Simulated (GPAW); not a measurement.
The system is TlCl.

```
Tl Cl
1.0
     3.83400    0.00000    0.00000
     0.00000    3.83400    0.00000
     0.00000    0.00000    3.83400
Tl Cl
1 1
Direct
  0.00000 0.00000 0.00000
  0.50000 0.50000 0.50000
```

| Property | Result |
| --- | --- |
| Program | GPAW 26.7.0 |
| Task | relaxation of cell and atoms |
| Functional | PBE |
| Potentials or basis | GPAW PAW data sets (gpaw-data 1.2.1) |
| Cutoff | 600 eV |
| Basis | pw |
| k mesh | 7 × 7 × 7 |
| Occupations | fermi-dirac, width 0.05 eV |
| Spin | no spin polarisation |

At the start: pressure 1.1 GPa; volume 28.18 Å³/atom.

Question: Where does the relaxation end?

Answer: Over 7 steps the energy falls by 4.9 meV/atom and the volume is 29.61 Å³/atom (+5.1 %); space group Pm-3m (No. 221, to 0.05 Å).

Step by step:
| step | energy change (eV) | largest force (eV/Å) | pressure (GPa) | volume (Å³) |
| --- | --- | --- | --- | --- |
| 1 | 0.0000 | 0.0000 | 1.13 | 56.36 |
| 2 | -0.0012 | 0.0000 | 1.05 | 56.53 |
| 3 | -0.0033 | 0.0000 | 0.89 | 56.85 |
| 4 | -0.0058 | 0.0000 | 0.68 | 57.32 |
| 5 | -0.0080 | 0.0000 | 0.43 | 57.89 |
| 6 | -0.0094 | 0.0000 | 0.16 | 58.54 |
| 7 | -0.0098 | 0.0000 | -0.10 | 59.22 |

Final structure:
```cif
data_structure
_symmetry_space_group_name_H-M 'P 1'
_symmetry_Int_Tables_number 1
_cell_length_a 3.8978
_cell_length_b 3.8978
_cell_length_c 3.8978
_cell_angle_alpha 90.000
_cell_angle_beta 90.000
_cell_angle_gamma 90.000
_cell_volume 59.22
loop_
_atom_site_label
_atom_site_type_symbol
_atom_site_fract_x
_atom_site_fract_y
_atom_site_fract_z
_atom_site_occupancy
Tl1 Tl 0.00000 0.00000 0.00000 1
Cl1 Cl 0.50000 0.50000 0.50000 1
```

Caveat: the real-space grid changes only in steps as the cell moves.

The PBE cell relaxation behind this (2 atoms in its input) needed 2 min of wall time on one thread of Intel Xeon at 2.7 GHz. The host was shared with other jobs, which can slow a run.
